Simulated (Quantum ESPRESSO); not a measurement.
Runs of Quantum ESPRESSO 7.5 on NbC (Niobocarbide). It takes space group Fm-3m (No. 225, cubic). Conventional cell: a = 4.469 Å, b = 4.469 Å, c = 4.469 Å, α = 90.00°, β = 90.00°, γ = 90.00°. Nb (site symmetry m-3m) has 6 C at 2.23 Å as nearest neighbours. C (site symmetry m-3m) is surrounded by 6 Nb at 2.23 Å. 

```tsv
level	k mesh	SCF threshold	symmetry	form of the LDA correlation	gap on the mesh (eV)	pressure (GPa)
PBEsol	10 × 10 × 10	4e-10 Ry	-	-	none	-3.0
optB88-vdW	10 × 10 × 10	4e-10 Ry	-	-	none	4.7
EV93PW91	10 × 10 × 10	4e-10 Ry	-	-	none	17.5
AM05	10 × 10 × 10	4e-10 Ry	-	-	none	-4.3
SCAN	8 × 8 × 8	1e-08 Ry	off	-	none	1.6
RPBE	10 × 10 × 10	4e-10 Ry	-	-	none	(a)
TPSS	8 × 8 × 8	1e-08 Ry	off	-	none	3.4
r2SCAN	8 × 8 × 8	1e-08 Ry	off	-	none	(b)
LDA	10 × 10 × 10	4e-10 Ry	-	PZ81	none	-5.5
```

Alike in all rows: task band structure; potentials or basis SG15 PBE 1.2; no spin polarisation; cell as given; cutoff (eV) 1197; smearing fermi-dirac 0.05 eV.

Q: Fill in the values left out.

A: (a) 5.9; (b) 2.3.

Caveats: the potentials were made for another functional, which shifts forces and pressure; the potentials were made for a functional far from this one (some runs).

A k mesh can miss the band edges, and the runs leave out spin-orbit coupling on Nb.

A gap of «none» marks a metal or a gap under the smearing width.

Runs at the PBE level aren't shown here.

Cost: 9 timed runs behind this (inputs of 2 atoms) took 36 s to 6.1 min of wall time each (median 44 s), on one thread of Arm Neoverse V2. Of these: LDA band structure, 36 s; AM05 band structure, 37 s; RPBE band structure, 40 s; optB88-vdW band structure, 2.5 min; SCAN band structure, 6.1 min; r2SCAN band structure, 6.1 min. Each time covers all that its run computed. The hosts were shared with other jobs.
